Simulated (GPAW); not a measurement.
Runs of GPAW 26.7.0 on NbRh. Symmetry: P4/mmm, No. 123, tetragonal system. The conventional cell has a = 2.842 Å, b = 2.842 Å, c = 3.809 Å, α = 90.00°, β = 90.00°, γ = 90.00°. Rh (site symmetry 4/mmm) is surrounded by 8 Nb at 2.77 Å and 4 Rh at 2.84 Å. Nb (site symmetry 4/mmm) is surrounded by 8 Rh at 2.77 Å and 4 Nb at 2.84 Å. 

| task | level | potentials or basis | spin | cell | k mesh | band path | band points | optimizer | fmax | max steps | gap on the mesh (eV) | pressure (GPa) | relaxed volume (Å³/atom) |
| --- | --- | --- | --- | --- | --- | --- | --- | --- | --- | --- | --- | --- | --- |
| band structure | revPBE | the program's PAW data sets (release 1.2.1) made for this functional, pw | off | as given | 9 × 9 × 7 | GXMGZRAZ,XR,MA | 80 | - | - | - | - | 10.2 | - |
| relaxation of cell and atoms | revPBE | the program's PAW data sets (release 1.2.1) made for this functional, pw | off | relaxed | 9 × 9 × 7 | - | - | FIRE | 0.02 eV/Å | 40 | none | 0.0 | 16.06 |
| band structure | PBEsol | PAW data sets generated in the run's folder for this functional, pw | SOC, no magnetisation | as given | 7 × 7 × 5 | GXMGZRAZ,XR,MA | 80 | - | - | - | - | (b) | - |
| relaxation of cell and atoms | RPBE | the program's PAW data sets (release 1.2.1) made for this functional, pw | off | relaxed | 9 × 9 × 7 | - | - | BFGS | 0.02 eV/Å | 40 | none | -0.1 | 16.15 |
| band structure | RPBE | the program's PAW data sets (release 1.2.1) made for this functional, pw | off | as given | 9 × 9 × 7 | GXMGZRAZ,XR,MA | 60 | - | - | - | - | (a) | - |

Alike in all rows: cutoff (eV) 600; smearing fermi-dirac 0.05 eV.

Task: Fill in the values left out.

Result: (a) 11.4; (b) -0.3.

Caveats: the real-space grid changes only in steps as the cell moves (some runs); spin-orbit coupling was added after a scalar SCF, so levels and gaps hold it while energy, forces, pressure and moments don't (some runs); this program's spin-orbit splittings come out too wide for heavy elements (some runs).

A k mesh can miss the band edges, and rows without SOC leave out spin-orbit coupling on Nb, Rh.

A gap of «none» marks a metal or a gap under the smearing width.

Runs at the PBE level aren't shown here.

Wall time of the runs with 2 atoms in the input: PBEsol band structure, 48 s; RPBE band structure, 52 s; revPBE band structure, 58 s; RPBE cell relaxation, 3.1 min; revPBE cell relaxation, 7.7 min. They ran on one thread of Arm Neoverse V2. This isn't a like-for-like benchmark. The hosts were shared, so the times are rough.
